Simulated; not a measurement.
# B2Ru (Pmmn): band structure with PBEsol

Aim: the band structure of B2Ru with PBEsol.

Program: an electronic-structure code. These are calculated values, not measurements. Logs are shortened: lines on timing, memory, paths and dates and some standing lists are left out, and cuts for length are marked.

### Step 1. The crystal as given

Symmetry: Pmmn, No. 59, orthorhombic system. The conventional cell has a = 2.865 Å, b = 4.645 Å, c = 4.045 Å, α = 90.00°, β = 90.00°, γ = 90.00°. Ru (site symmetry mm2) is surrounded by 8 B at 2.16 to 2.25 Å. Around B (site symmetry m) lie 3 B at 1.77 to 1.90 Å.

### Step 2. Band structure, PBEsol

File input.yaml:

```yaml
crystal:
  lattice:
    - [2.865, 0.0, 0.0]
    - [0.0, 4.645, 0.0]
    - [0.0, 0.0, 4.045]
  atoms:
    - { symbol: Ru, position: [0.5, 0.5, 0.1508] }
    - { symbol: Ru, position: [0.0, 0.0, 0.8492] }
    - { symbol: B, position: [0.5, 0.691, 0.639] }
    - { symbol: B, position: [0.5, 0.309, 0.639] }
    - { symbol: B, position: [0.0, 0.191, 0.361] }
    - { symbol: B, position: [0.0, 0.809, 0.361] }
hamiltonian:
  xc: pbesol
  pseudopotentials: { kind: paw }
kpoints:
  mp_grid: { grid: [9, 6, 7] }
  band_path:
    path:
      - [[0.0, 0.0, 0.0], [-0.5, 0.0, 0.0], [-0.5, 0.0, -0.5], [0.0, 0.0, -0.5], [0.0, 0.0, 0.0], [0.0, -0.5, 0.0], [-0.5, -0.5, 0.0], [-0.5, -0.5, -0.5], [0.0, -0.5, -0.5], [0.0, -0.5, 0.0]]
      - [[0.0, 0.0, -0.5], [0.0, -0.5, -0.5]]
      - [[-0.5, -0.5, 0.0], [-0.5, 0.0, 0.0]]
      - [[-0.5, 0.0, -0.5], [-0.5, -0.5, -0.5]]
    npoints: 14
scf:
  occupations: { method: fermi_dirac, width: 0.05 }
  n_extra_bands: 15
output:
  forces: true
  stress: true
  eigenvalues: true
  fatbands: true
```

Potentials or basis: built-in PAW.

Launch:

```
$ dft run input.yaml --threads 2 --pin off --max-ram 5632MiB --backend cpu --events-out ev --progress --plain --runs-dir out
```

The log of the run:

```text
Warning: RAYON_NUM_THREADS=2 ignored (pool sized by the plan → 2); use --threads N
scf.n_extra_bands = 15 over 22 filled bands (N_el = 44.0): the run solves 37 bands
Engine: dft, aarch64-unknown-linux-gnu
Pseudopotentials: kind: paw
Pseudopotential: Ru, paw, valence charge 16, recommended cutoff 420 eV (normal), Ru.paw
Pseudopotential: B, paw, valence charge 3, recommended cutoff 420 eV (normal), B.paw
Functional definition: PBEsol
  exchange = pbesol_x
  correlation = pbesol_c
Crystal: 6 atoms, lattice volume = 53.831 Å³
Basis set: ecut = 420 eV, 1051 PW (Γ), exchange–correlation on 40×64×60 points (8 copies of the dense FFT grid, shifted against one another)
Bands: 37, of which v1, the nominal top of the filled ones, is band 22 counted from 1 (21 counted from 0)
Symmetry: 8 space group operations
Space group: Pmmn (ITA 59), of the structure as read, at distance tolerance 3.8e-5 Å
k-points: 80 of 378
Non-local potential: Ru, projectors of the file, l = 0: 3, l = 1: 2, l = 2: 2, l = 3: 1
Non-local potential: B, projectors of the file, l = 0: 2, l = 1: 2, l = 2: 1
PAW form: soft (Blöchl's): semilocal exchange-correlation on the pseudo side does not see the compensation charge
PAW frozen core: Ru, regenerated for the run's functional, and the local potential with it (the file was generated under x = pbe(κ = 0.804, μ = 0.2195149727645171), c = pbe(β = 0.06672455060314922))
PAW frozen core: B, regenerated for the run's functional, and the local potential with it (the file was generated under x = pbe(κ = 0.804, μ = 0.2195149727645171), c = pbe(β = 0.06672455060314922))
PAW one-centre angular grid: Ru, 590 points (default); XC on 64 Gauss nodes
PAW one-centre angular grid: B, 110 points (default); XC on 64 Gauss nodes
Initial density: superposition of atomic densities (neutral atoms: chi_scale 0, normalization atom), corrected by the library's trained network
Initial wavefunctions: pseudopotential atomic-orbital guess
Functional: x = pbesol(κ = 0.804, μ = 0.12345679012345678), c = pbesol(β = 0.046)
SCF iter   1: F=—  HF=-12245.575467 eV  |F-HF|=—  |Δ(HF+E_count)|=         —  Δρ=7.11e-3  dr2=1.76e-2  ethr=1.77e-3  ⟨swp⟩=6.0  Hψ=13004  notcnv=0  defer=41
preconditioner: auto → Kerker (q_TF=auto, 2.638 Å⁻¹)  [metal: Δε(μ)=0.013 eV  Ē_g=12.716 eV  σ=0.050 eV  W_gap=0.07  n_scr=14 (ndim 8)  ℏωp=26.8 eV  f_vac=0.000  D(μ)=1.45/eV (n_scr^D=10)]
SCF iter   2: F=—  HF=-12245.572204 eV  |F-HF|=—  |Δ(HF+E_count)|=   3.26e-3  Δρ=3.92e-3  dr2=6.90e-3  ethr=4.00e-5  ⟨swp⟩=2.0  Hψ=3961  notcnv=0  defer=399
SCF iter   3: F=—  HF=-12245.570370 eV  |F-HF|=—  |Δ(HF+E_count)|=   1.83e-3  Δρ=5.58e-4  dr2=2.52e-4  ethr=1.57e-5  ⟨swp⟩=2.4  Hψ=3491  notcnv=0  defer=399
SCF iter   4: F=—  HF=-12245.570310 eV  |F-HF|=—  |Δ(HF+E_count)|=   5.97e-5  Δρ=1.22e-4  dr2=5.14e-6  ethr=5.73e-7  ⟨swp⟩=2.2  Hψ=3361  notcnv=0  defer=399
SCF iter   5: F=—  HF=-12245.570386 eV  |F-HF|=—  |Δ(HF+E_count)|=   7.58e-5  Δρ=3.08e-5  dr2=4.83e-7  ethr=1.17e-8  ⟨swp⟩=2.4  Hψ=3911  notcnv=0  defer=399
SCF iter   6: F=-12245.570386 eV  HF=-12245.570386 eV  |F-HF|=1.80e-8  |Δ(HF+E_count)|=   5.21e-8  Δρ=9.15e-6  dr2=4.80e-8  ethr=2.27e-10  ⟨swp⟩=8.2  Hψ=13154  notcnv=0
SCF 1 converged in 6 iterations: F = -12245.570386 eV  dr2 = 4.80e-8
NSCF: frozen V_eff on 172 k-points
SCF converged after 6 iterations
Free energy (F): -12245.570386 eV
Harris-Foulkes:  -12245.570386 eV  (|F-HF|=1.80e-8)
Internal energy: -12245.558485 eV  (E = F + TS)
E sigma→0 (E₀):  -12245.564435 eV
Entropy (-TS):   -0.011901 eV (-1.983 meV/atom)
Fermi energy:    17.573119 eV
--- Per-component energies (eV) ---
  E_band       = -194.402499
  E_kinetic    = 1223.455827
  E_local      = -3404.949748  (includes V_loc(G=0)·N_el)
  E_nonlocal   = 734.101778
  E_hartree    = 1170.022050
  E_xc         = -508.827145
  E_vxc        = -632.408270  (∫ρ·V_xc dr)
  E_paw        = -7100.243404  (= ΣΔE_a)
  E_vpaw       = -454.647089  (= ΣTr[D̂ρ^β])
  E_aug_tail   = -0.000446  (compensation charges beyond the density's cutoff)
  E_ewald      = -4359.682833
  E_core_change = 0.565436  (= ΣΔE_core)
  E_smearing   = -0.011901  (= −TS)
  E_closure    = 0.000000  (closes the sum)
  Σ components = -12245.570386   (vs F -12245.570386, Δ=0.00e0)
--- Forces (eV/Å), atoms counted from 1 ---
  atom   1  Ru     0.00000000     0.00000000     0.32202120
  atom   2  Ru     0.00000000     0.00000000    -0.32202120
  atom   3  B      0.00000000     0.47278384    -0.11571779
  atom   4  B      0.00000000    -0.47278384    -0.11571779
  atom   5  B      0.00000000     0.47278384     0.11571779
  atom   6  B      0.00000000    -0.47278384     0.11571779
  max |Σ_I F_I| component: 5.55e-17 eV/Å
--- Stress (GPa, compression-positive) ---
       -6.486737       0.000000       0.000000
        0.000000      -2.932101       0.000000
        0.000000       0.000000      -4.748303
  P = ⅓ Tr σ = -4.7224 GPa (-47.224 kbar)
--- Band table (eV; the first three rows and the last of 80) ---
  k-point 0: bands = ["-55.9143", "-55.8829", "-26.2166", "-26.1776", "-26.0006", "-25.7639", "-25.7092", "-25.6436", "3.6002", "7.5972", "8.7260", "10.8752", "11.2278", "12.3755", "13.1117", "13.5622", "13.6999", "14.4487", "14.5269", "15.3499", "15.8107", "16.4596", "17.5626", "19.3273", "21.4108", "21.8996", "21.9537", "22.5913", "23.5893", "25.0903", "25.1178", "25.7790", "27.9346", "28.7501", "29.4205", "30.4499", "30.7758"]
  k-point 1: bands = ["-55.9142", "-55.8830", "-26.2164", "-26.1807", "-25.9994", "-25.7652", "-25.7086", "-25.6440", "3.7698", "7.7685", "8.5709", "10.5449", "11.3096", "12.7810", "13.1204", "13.2130", "13.8037", "14.1371", "14.3550", "15.4638", "15.8527", "16.2979", "18.0158", "18.9818", "21.4832", "21.5810", "21.9155", "22.2596", "23.6188", "24.8554", "25.2444", "26.2268", "28.5886", "28.9294", "29.5465", "30.5731", "30.8101"]
  k-point 2: bands = ["-55.9139", "-55.8832", "-26.2153", "-26.1883", "-25.9967", "-25.7683", "-25.7072", "-25.6449", "4.2231", "8.0759", "8.2864", "9.9469", "11.3940", "12.8174", "13.1309", "13.6575", "13.7772", "13.7976", "14.0989", "15.4883", "15.7959", "15.8744", "17.9351", "19.1102", "20.0331", "21.8409", "22.1645", "22.9321", "23.4613", "24.4219", "25.4950", "26.6387", "29.2414", "29.3156", "29.5416", "30.8224", "31.2537"]
  k-point 79: bands = ["-55.8725", "-55.8725", "-26.1731", "-26.1731", "-26.0142", "-26.0142", "-25.8113", "-25.8113", "7.9220", "7.9220", "8.9876", "8.9876", "11.0361", "11.0361", "13.2467", "13.2467", "13.8033", "13.8033", "14.8668", "14.8668", "15.0296", "15.0296", "18.2805", "18.2805", "19.0583", "19.0583", "23.3208", "23.3208", "24.3680", "24.3680", "27.0706", "27.0706", "29.0464", "29.0464", "31.3107", "31.3107", "32.1395"]
```

Run time: 11 s. Hardware: 2 threads of Arm Neoverse V2, shared host; peak memory 0.38 GiB.

What came out:

| Quantity | Value |
| --- | --- |
| Free energy | -12245.5704 eV |
| Pressure | -4.7 GPa |
| Largest force | 0.487 eV/Å |
| Band gap on the k mesh | none (metal or under the smearing width) |

Forces on the atoms (eV/Å):
```
Ru   0.000  0.000  0.322
Ru   0.000  0.000 -0.322
B    0.000  0.473 -0.116
B    0.000 -0.473 -0.116
B    0.000  0.473  0.116
B    0.000 -0.473  0.116
```

Levels at the corners of the path, in eV from the Fermi level:
```tsv
point	band 20	band 21	band 22	band 23	band 24	band 25
Γ	-2.22	-1.76	-1.11	-0.01	1.75	3.84
X	-2.25	0.57	0.57	1.68	1.68	1.72
S	-3.03	-0.22	-0.22	-0.16	-0.16	1.11
Y	-2.32	-1.91	-1.87	-0.73	0.81	2.90
Γ	-2.22	-1.76	-1.11	-0.01	1.75	3.84
Z	-2.96	-2.19	-2.19	2.20	2.20	2.56
U	-3.70	-0.32	-0.32	1.41	1.41	3.42
R	-3.16	-2.39	-2.39	0.95	0.95	1.07
T	-2.71	-1.34	-1.34	0.29	0.29	2.81
Z	-2.96	-2.19	-2.19	2.20	2.20	2.56
Y	-2.32	-1.91	-1.87	-0.73	0.81	2.90
T	-2.71	-1.34	-1.34	0.29	0.29	2.81
U	-3.70	-0.32	-0.32	1.41	1.41	3.42
X	-2.25	0.57	0.57	1.68	1.68	1.72
S	-3.03	-0.22	-0.22	-0.16	-0.16	1.11
R	-3.16	-2.39	-2.39	0.95	0.95	1.07
```

Caveat: the PAW data sets come from PBE, with cores solved anew for the run's functional, which leaves a small shift of forces and pressure.
